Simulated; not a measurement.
## BiO under changes of volume

One of the cells (21.630 Å³/atom); the others are scaled copies at fixed shape and fractional positions:

```
Bi O
1.0
     1.99990    1.15464    3.12233
    -1.99990    1.15464    3.12233
     0.00000   -2.30928    3.12233
Bi O
1 1
Cartesian
  0.0000 0.0000 0.0681
  0.0000 0.0000 2.5078
```

The cell comes from a database or a generator and needn't be the stable form of this composition.

```yaml
Program: an electronic-structure code
Functional: r2SCAN
Potentials_or_basis: all-electron LAPW, scalar-relativistic
Cutoff: 295 eV (chosen from the basis error)
Basis_error_allowed: 0.001 eV/atom
k_mesh: 8 × 8 × 8
Occupations: fermi-dirac, width 0.05 eV
Spin: no spin polarisation
```

```tsv
volume (Å³/atom)	energy over the lowest point (meV/atom)	pressure (GPa)	largest force (eV/Å)
20.332	8.52	3.6	0.052
20.765	1.63	1.5	0.042
21.197	0.00	-0.3	0.032
21.630	3.10	-2.0	0.023
22.063	10.40	-3.4	0.014
22.495	?	?	?
22.928	35.97	-5.9	0.001
```

What does the run at 22.495 Å³/atom give?

Energy over the lowest point 21.50 meV/atom; pressure -4.8 GPa; largest force 0.006 eV/Å.

Worked out: A Birch-Murnaghan fit of order 3 (a polynomial in V^(-2/3)) to the other rows has its minimum at 21.12 Å³/atom with B0 = V·E''(V) = 87 GPa and B' = 4.4 at fixed shape and positions, which overstates the stiffness. It gives 21.48 meV/atom at 22.495 Å³/atom, against the run's 21.50, and -dE/dV = -4.8 GPa, against -4.8.

Energies are extrapolated to zero smearing.

Caveats: an odd number of electrons without spin polarisation forces a metal; a magnetic or distorted state may lie lower.

The runs don't all hold the same shells in valence.

Time and hardware: 7 timed runs behind this (r2SCAN single point; inputs of 2 atoms) needed 75 to 91 s of wall time each (median 88 s), on one thread of Arm Neoverse N1. Launch command: `dft run input.yaml --threads 1 --pin off --max-ram 3072MiB --backend cpu --events-out ev --progress --plain --runs-dir out`. The hosts were shared, and the program was a development build.
